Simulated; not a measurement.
## Band table of TiB

```yaml
crystal:
  lattice:
    - [0.00000, 2.10100, 2.10100]
    - [2.10100, 0.00000, 2.10100]
    - [2.10100, 2.10100, 0.00000]
  atoms:
    - { symbol: Ti, position: [0.75000, 0.75000, 0.75000] }
    - { symbol: B, position: [0.00000, 0.00000, 0.00000] }
```

Atom numbers follow the list: Ti1, B2.

The cell is a database entry far from equilibrium at this level of theory, probably a faulty or high-pressure entry; it serves as a test geometry alone. It is an old determination, and later ones may differ.

Spin polarisation is left out, and whether a magnetic state lies lower isn't shown here.

The calculation used DFT, PBE, all-electron LAPW, scalar-relativistic.

The runs use a Γ-centred 13×13×13 k mesh, Fermi–Dirac smearing of 0.05 eV, basis error target 0.25 meV/atom, no spin polarisation.

Path points, in fractions of the reciprocal vectors: Γ (0.000, 0.000, 0.000), X (-0.500, -0.500, 0.000), U (-0.375, -0.375, 0.250), K (-0.375, 0.000, 0.375), L (0.000, 0.000, 0.500), W (-0.500, -0.250, 0.250). Levels in eV from the Fermi level; bands 10 to 15, counted from the lowest band of the run. The gap is zero.

```
# k(1/Å) point b10 b11 b12 b13 b14 b15
0.000 Γ -8.90 -1.91 -1.91 -1.91 3.34 3.34
0.187 - -8.75 -2.00 -1.83 -1.83 3.16 3.39
0.374 - -8.33 -2.25 -1.58 -1.58 2.66 3.53
0.561 - -7.68 -2.61 -1.17 -1.17 2.00 3.75
0.748 - -6.89 -3.02 -0.61 -0.61 1.36 4.02
0.935 - -6.07 -3.42 0.09 0.09 0.92 4.31
1.121 - -5.38 -3.79 0.82 0.87 0.87 4.57
1.308 - -4.89 -4.10 0.97 1.59 1.59 4.75
1.495 X -4.66 -4.28 1.10 1.92 1.92 4.81
1.561 - -4.64 -4.27 1.07 1.89 1.93 4.78
1.627 - -4.59 -4.27 1.01 1.82 1.96 4.69
1.694 - -4.51 -4.25 0.91 1.70 1.97 4.57
1.760 - -4.40 -4.23 0.81 1.55 1.96 4.43
1.826 - -4.30 -4.18 0.68 1.37 1.91 4.28
1.892 - -4.26 -4.06 0.53 1.19 1.87 4.13
1.958 - -4.26 -3.89 0.33 0.99 1.87 3.98
2.024 U -4.28 -3.70 0.07 0.79 1.95 3.81
2.138 - -4.29 -3.57 -0.19 0.78 1.97 3.81
2.253 - -4.30 -3.41 -0.56 0.87 1.90 3.95
2.367 - -4.30 -3.25 -0.86 0.97 1.80 4.13
2.482 - -4.30 -3.19 -0.98 1.02 1.75 4.21
2.596 - -4.30 -3.25 -0.86 0.97 1.80 4.13
2.711 - -4.30 -3.41 -0.56 0.87 1.90 3.95
2.825 - -4.29 -3.57 -0.19 0.78 1.97 3.81
2.940 K -4.28 -3.70 0.07 0.79 1.95 3.81
3.138 - -4.48 -3.11 -0.88 0.24 2.69 3.31
3.336 - -4.97 -2.58 -1.65 -0.24 2.84 3.92
3.534 - -5.74 -2.45 -1.73 -0.64 2.51 4.53
3.733 - -6.66 -2.49 -1.47 -1.02 2.42 3.99
3.931 - -7.54 -2.37 -1.43 -1.36 2.57 3.53
4.129 - -8.26 -2.17 -1.65 -1.61 2.89 3.35
4.327 - -8.73 -1.99 -1.84 -1.82 3.20 3.33
4.526 Γ -8.90 -1.91 -1.91 -1.91 3.34 3.34
4.687 - -8.79 -1.96 -1.86 -1.86 3.29 3.29
4.849 - -8.47 -2.08 -1.72 -1.72 3.18 3.18
5.011 - -7.97 -2.25 -1.54 -1.54 3.09 3.09
5.173 - -7.35 -2.42 -1.37 -1.37 3.13 3.13
5.335 - -6.69 -2.53 -1.26 -1.26 3.35 3.35
5.497 - -6.10 -2.55 -1.21 -1.21 3.71 3.71
5.659 - -5.71 -2.49 -1.21 -1.21 4.08 4.08
5.821 L -5.57 -2.45 -1.21 -1.21 4.24 4.24
5.953 - -5.51 -2.46 -1.24 -1.15 4.20 4.26
6.085 - -5.34 -2.52 -1.33 -0.95 4.04 4.30
6.217 - -5.09 -2.64 -1.40 -0.60 3.65 4.34
6.349 - -4.80 -2.81 -1.40 -0.11 3.05 4.36
6.481 - -4.52 -3.00 -1.27 0.48 2.34 4.33
6.614 - -4.30 -3.19 -0.98 1.02 1.75 4.21
6.746 - -4.16 -3.33 -0.55 0.69 2.00 4.00
6.878 W -4.11 -3.38 -0.10 0.18 2.29 3.85
6.971 - -4.11 -3.45 0.00 0.20 2.28 3.87
7.065 - -4.13 -3.65 0.29 0.29 2.25 3.92
7.158 - -4.16 -3.89 0.41 0.67 2.21 4.01
7.252 - -4.20 -4.14 0.57 1.07 2.15 4.15
7.345 - -4.36 -4.23 0.75 1.43 2.09 4.35
7.439 - -4.52 -4.25 0.92 1.70 2.01 4.56
7.532 - -4.62 -4.27 1.05 1.87 1.95 4.74
7.626 X -4.66 -4.28 1.10 1.92 1.92 4.81
```

Time and hardware: the run behind this (2 atoms in its input) needed 17 s (wall time) on one thread (processor not recorded). The program was a development build.
